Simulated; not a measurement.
TiAu:

```xyz
4
Lattice="4.6151 0.0000 0.0000 0.0000 2.9552 0.0000 0.0000 0.0000 4.9475" Properties=species:S:1:pos:R:3 pbc="T T T"
Au    3.4613    1.4776    3.3440
Au    1.1538    1.4776    1.6035
Ti    3.4613    0.0000    0.8896
Ti    1.1538    0.0000    4.0579
```

The cell is a database's computed one.

| Item | Value |
| --- | --- |
| Program | unnamed code |
| Task | relaxation of cell and atoms |
| Functional | revPBE |
| Potentials or basis | built-in PAW |
| Cutoff | 420 eV (not typed: the program's choice for these potentials) |
| k mesh | 6 × 9 × 6 |
| Occupations | fermi-dirac, width 0.05 eV |
| Spin | no spin polarisation |

At the start: volume 16.87 Å³/atom.

How do energy, volume and symmetry change on relaxing?

It ends after 6 steps and the volume is 17.28 Å³/atom (+2.5 %); space group Pmma (No. 51, to 0.05 Å).

Step by step:
```
step  energy change (eV)  largest force (eV/Å)  volume (Å³)
   1              0.0000                0.2670        67.48
   2             -0.0019                0.1403        71.53
   3             -0.0449                0.0597        69.42
   4             -0.0464                0.0091        69.08
   5             -0.0465                0.0025        69.14
   6             -0.0469                0.0024        69.14
```

Final structure:
```yaml
crystal:
  lattice:
    - [4.71790, 0.00000, 0.00000]
    - [0.00000, 2.93693, 0.00000]
    - [0.00000, 0.00000, 4.98975]
  atoms:
    - { symbol: Au, position: [0.75000, 0.50000, 0.68410] }
    - { symbol: Au, position: [0.25000, 0.50000, 0.31590] }
    - { symbol: Ti, position: [0.75000, 0.00000, 0.19092] }
    - { symbol: Ti, position: [0.25000, 0.00000, 0.80908] }
```

Caveat: the plane-wave basis is chosen anew once the cell has moved, so the energies of steps on either side of that aren't comparable; the PAW data sets come from PBE, with cores solved anew for the run's functional, which leaves a small shift of forces and pressure.

Time and hardware: the revPBE cell relaxation behind this (4 atoms in its input) took 9.4 s on 2 threads of AMD EPYC 9R45 (Zen 5), with a peak memory of 0.54 GiB. The command was `dft run input.yaml --threads 2 --pin off --max-ram 5632MiB --backend cpu --events-out ev --progress --plain --runs-dir out`. The host was shared with other jobs. The program was a development build.
